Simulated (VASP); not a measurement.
Crystal: CaHBr.

```xyz
6
Lattice="3.8580 0.0000 0.0000 0.0000 3.8580 0.0000 0.0000 0.0000 7.9110" Properties=species:S:1:pos:R:3 pbc="T T T"
Br    1.9290    0.0000    2.6106
Br    0.0000    1.9290    5.3004
Ca    1.9290    0.0000    6.8035
Ca    0.0000    1.9290    1.1075
H     1.9290    1.9290    0.0000
H     0.0000    0.0000    0.0000
```

| Property | Result |
| --- | --- |
| Program | VASP 6.6.1 |
| Task | relaxation of cell and atoms |
| Functional | LDA |
| Potentials or basis | VASP PAW LDA potentials, release 64 (Br, Ca_sv, H) |
| Cutoff | 600 eV |
| k mesh | 6 × 6 × 4 |
| Occupations | gaussian, width 0.02 eV |
| Spin | no spin polarisation |

At the start: pressure -2.5 GPa; volume 19.62 Å³/atom.

Problem. Where does the relaxation end?

Solution. Over 21 steps the energy falls by 52.6 meV/atom and the volume is 17.72 Å³/atom (-9.7 %); space group P4/nmm (No. 129, to 0.05 Å).

Step by step:
```
step  energy change (eV)  largest force (eV/Å)  pressure (GPa)  volume (Å³)
   1              0.0000                1.1304           -2.46       117.75
   2             -0.1928                0.8072           -0.85       112.69
   3             -0.2636                0.3854            1.50       107.35
   4             -0.2640                0.4141            1.33       107.68
   5             -0.2927                0.1460            0.30       109.67
   6             -0.2957                0.1387           -0.13       110.58
   7             -0.2985                0.1195           -0.12       110.37
   8             -0.3034                0.0680           -0.06       109.83
   9             -0.3013                0.0428            0.08       108.75
  10             -0.3045                0.0281           -0.01       109.44
  11             -0.3066                0.0223           -0.10       109.25
  12             -0.3098                0.0785           -0.34       108.67
  13             -0.3111                0.0739           -0.24       108.25
  14             -0.3134                0.0613            0.10       106.99
  15             -0.3108                0.0411            0.84       104.48
  16             -0.3136                0.0569            0.27       106.39
  17             -0.3147                0.0300            0.18       106.32
  18             -0.3153                0.0152            0.04       106.19
  19             -0.3153                0.0138            0.04       106.20
  20             -0.3153                0.0059           -0.01       106.30
  21             -0.3153                0.0043           -0.02       106.32
```

Final structure:
```cif
data_structure
_symmetry_space_group_name_H-M 'P 1'
_symmetry_Int_Tables_number 1
_cell_length_a 3.7885
_cell_length_b 3.7885
_cell_length_c 7.4077
_cell_angle_alpha 90.000
_cell_angle_beta 90.000
_cell_angle_gamma 90.000
_cell_volume 106.32
loop_
_atom_site_label
_atom_site_type_symbol
_atom_site_fract_x
_atom_site_fract_y
_atom_site_fract_z
_atom_site_occupancy
Br1 Br 0.50000 0.00000 0.33675 1
Br2 Br 0.00000 0.50000 0.66325 1
Ca1 Ca 0.50000 0.00000 0.82989 1
Ca2 Ca 0.00000 0.50000 0.17011 1
H1 H 0.50000 0.50000 0.00000 1
H2 H 0.00000 0.00000 0.00000 1
```

Time and hardware: the LDA cell relaxation behind this (6 atoms in its input) needed 7.6 min on 2 MPI ranks of Intel Xeon Platinum 8488C (Sapphire Rapids). Command: `mpirun -np 2 vasp_std > vasp.out`. The host was shared, so the time is rough.
